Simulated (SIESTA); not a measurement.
The system is CsH.

```
Cs H
1.0
     0.00000    3.18800    3.18800
     3.18800    0.00000    3.18800
     3.18800    3.18800    0.00000
Cs H
1 1
Direct
  0.00000 0.00000 0.00000
  0.50000 0.50000 0.50000
```

Base run:

```yaml
Program: SIESTA 5.4.2
Functional: BLYP
Potentials_or_basis: PseudoDojo 0.4 standard (PBE files)
Basis: DZP (energy shift 0.003 Ry; two zetas on semicore shells; d shell added on Cs)
Grid_cutoff: 500 Ry
Energy_shift: 0.003 Ry
k_mesh: 7 × 7 × 7
Occupations: fermi-dirac, width 0.05 eV
Spin: no spin polarisation
```

Its results: band gap on the k mesh 2.69 eV, direct; pressure 1.3 GPa.

Question: The run is repeated on the same cell with these changes: functional from BLYP to PBEsol; potentials or basis from PseudoDojo 0.4 standard (PBE files) to PseudoDojo 0.4 standard (PBEsol files). What comes out?

Answer: Band gap on the k mesh 2.40 eV, direct; pressure -0.3 GPa.

Caveats: spin-orbit coupling is left out, which moves the levels of the heavy elements; the mesh misses the band edges, which the band path finds closer together; the basis of atomic orbitals isn't converged, which shifts pressures, moduli and gaps; the potentials were made for another functional, which shifts forces and pressure (some runs).

Not every run made on this cell is shown here.

Wall-clock times with 2 atoms in the input: BLYP band structure, 12 s on one thread of Arm Neoverse V2; PBEsol band structure, 14 s on one thread of Arm Neoverse V1. Launch command of the longer: `siesta < CsH.fdf > CsH.out 2>&1`. The times give a sense of scale, and aren't a controlled comparison. The hosts were shared with other jobs.
